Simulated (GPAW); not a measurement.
Runs of GPAW 26.7.0 on HfN. It takes space group F-43m (No. 216, cubic). The conventional cell has a = 4.910 Å, b = 4.910 Å, c = 4.910 Å, α = 90.00°, β = 90.00°, γ = 90.00°. Hf (site symmetry -43m) has 4 N at 2.13 Å as nearest neighbours. Around N (site symmetry -43m) lie 4 Hf at 2.13 Å. The cell comes from a database or a generator and needn't be the stable form of this composition.

| task | level | potentials or basis | cell | optimizer | fmax | max steps | convergence | band path | gap on the mesh (eV) | pressure (GPa) | V0 of scaled cells (Å³/atom) | relaxed volume (Å³/atom) | B0 (GPa) |
| --- | --- | --- | --- | --- | --- | --- | --- | --- | --- | --- | --- | --- | --- |
| relaxation of cell and atoms | PBEsol+D3 | PAW data sets generated in the run's folder for this functional, pw | relaxed | BFGS | 0.02 eV/Å | 60 | density=1e-05 forces=0.0001 | - | none | 0.2 | - | 14.26 | - |
| relaxation of cell and atoms | PBEsol+D4 | PAW data sets generated in the run's folder for this functional, pw | relaxed | BFGS | 0.02 eV/Å | 60 | density=1e-05 forces=0.0001 | - | none | 0.1 | - | 14.34 | - |
| equation of state | PBEsol | PAW data sets generated in the run's folder for this functional, pw | as given | - | - | - | - | - | - | - | (b) | - | 204 |
| equation of state | LDA | the program's PAW data sets (release 1.2.1) made for this functional, pw | as given | - | - | - | - | - | - | - | (a) | - | 218 |
| relaxation of cell and atoms | PBEsol+D3(BJ)+ATM | PAW data sets generated in the run's folder for this functional, pw | relaxed | BFGS | 0.02 eV/Å | 60 | density=1e-05 forces=0.0001 | - | none | 0.2 | - | 14.26 | - |
| relaxation of cell and atoms | PBEsol | PAW data sets generated in the run's folder for this functional, pw | relaxed | BFGS | 0.02 eV/Å | 60 | density=1e-05 forces=0.0001 | - | none | 0.1 | - | 14.48 | - |
| band structure | PBEsol | PAW data sets generated in the run's folder for this functional, pw | as given | - | - | - | - | GXWKGLUWLK,UX | - | (c) | - | - | - |
| band structure | LDA | the program's PAW data sets (release 1.2.1) made for this functional, pw | as given | - | - | - | - | GXWKGLUWLK,UX | - | -9.8 | - | - | - |

Alike in all rows: no spin polarisation; k mesh 9 × 9 × 9; cutoff (eV) 800; smearing fermi-dirac 0.05 eV.

Question: Fill in the values left out.

Answer: (a) 14.11; (b) 14.51; (c) -4.2.

Caveats: the real-space grid changes only in steps as the cell moves (some runs); pairwise dispersion overbinds metals, which lowers pressure and volume (some runs).

A k mesh can miss the band edges, and the runs leave out spin-orbit coupling on Hf.

A gap of «none» marks a metal or a gap under the smearing width.

Not every run made on this cell is shown here.

Run times: 8 timed runs behind this (inputs of 2 atoms) needed 27 s to 2.3 min of wall time each (median 40 s), on one thread of AMD EPYC 9R45 (Zen 5) or Arm Neoverse V2. Of these: PBEsol cell relaxation, 27 s; PBEsol+D3 cell relaxation, 29 s; LDA band structure, 38 s; PBEsol+D4 cell relaxation, 59 s; LDA equation of state, 2.1 min; PBEsol equation of state, 2.3 min. This isn't a like-for-like benchmark. The hosts were shared, so the times are rough.
